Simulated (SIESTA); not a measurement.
TiSe, 4 atoms in the cell. It takes space group P6_3/mmc (No. 194, hexagonal). Conventional cell: a = 3.559 Å, b = 3.559 Å, c = 6.220 Å, α = 90.00°, β = 90.00°, γ = 120.00°. Se (site symmetry -6m2) is surrounded by 6 Ti at 2.58 Å. Ti (site symmetry -3m) is surrounded by 6 Se at 2.58 Å. 

| Item | Value |
| --- | --- |
| Program | SIESTA 5.4.2 |
| Task | band structure |
| Functional | PBE |
| Potentials or basis | PseudoDojo 0.4 standard (PBE files) |
| Basis | DZP (energy shift 0.003 Ry; two zetas on semicore shells) |
| Grid cutoff | 800 Ry |
| Energy shift | 0.003 Ry |
| k mesh | 9 × 9 × 5 |
| Occupations | fermi-dirac, width 0.05 eV |
| Spin | no spin polarisation |
| Hubbard terms | Ti d U = 4 eV |
| Hubbard projector method | 1 |
| U from the first cycle | yes |

Potentials or basis: PseudoDojo 0.4 standard (PBE files), DZP (energy shift 0.003 Ry; two zetas on semicore shells).

Command:

```sh
$ siesta TiSe.fdf > TiSe.out 2>&1
```

Hardware: 1 thread of Arm Neoverse V2, on a shared host.

Problem. How long does it take, and how much memory?

Solution. It took 12 min on 1 thread of Arm Neoverse V2 (shared host), peak memory 0.47 GiB. Counts: scf iterations 87, k points 203, bands 92.
